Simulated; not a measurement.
Cu3Pd:

```
CELL_PARAMETERS angstrom
3.69700 0.00000 0.00000
0.00000 3.69700 0.00000
0.00000 0.00000 3.65900
ATOMIC_POSITIONS crystal
Pd 0.00000 0.00000 0.00000
Cu 0.50000 0.50000 0.00000
Cu 0.50000 0.00000 0.50000
Cu 0.00000 0.50000 0.50000
```

```yaml
Program: an electronic-structure code
Task: single point
Functional: PBEsol
Potentials_or_basis: all-electron LAPW, scalar-relativistic
Cutoff: 293 eV (chosen from the basis error)
Basis_error_allowed: 0.001 eV/atom
k_mesh: 7 × 7 × 7
Occupations: fermi-dirac, width 0.05 eV
Spin: no spin polarisation
```

On this cell: pressure -3.9 GPa; largest force under 0.003 eV/Å; band gap on the k mesh none (metal or under the smearing width).

The same run follows on a disturbed copy (atoms moved at random, drawn with an rms of 0.05 Å):

```xyz
4
Lattice="3.6970 0.0000 0.0000 0.0000 3.6970 0.0000 0.0000 0.0000 3.6590" Properties=species:S:1:pos:R:3 pbc="T T T"
Pd   -0.0330    0.0406    0.0155
Cu    1.8071    1.8094   -0.0141
Cu    1.8607   -0.0333    1.8379
Cu   -0.0060    1.7935    1.8062
```

What does the disturbed cell give?

The energy (extrapolated to zero smearing) moves by +12.9 meV/atom; pressure -3.3 GPa; largest force 0.931 eV/Å; band gap on the k mesh none (metal or under the smearing width).

Forces in eV/Å, atoms in the order of the input:
```
Pd   0.187 -0.880 -0.242
Cu   0.123  0.401  0.028
Cu  -0.268 -0.072 -0.014
Cu  -0.041  0.551  0.228
```

Stress tensor (GPa, compression positive):
```
-3.58  0.16 -0.05
 0.16 -3.51  0.35
-0.05  0.35 -2.82
```

Cost: of two timed runs behind this (PBEsol single point; inputs of 4 atoms), the shorter needed 12 s of wall time and the longer 95 s, on 2 threads of AMD EPYC 9R45 (Zen 5). Launch command: `dft run input.yaml --threads 2 --pin off --max-ram 8192MiB --backend cpu --events-out ev --progress --plain --runs-dir out`. The hosts were shared with other jobs. The program was a development build.
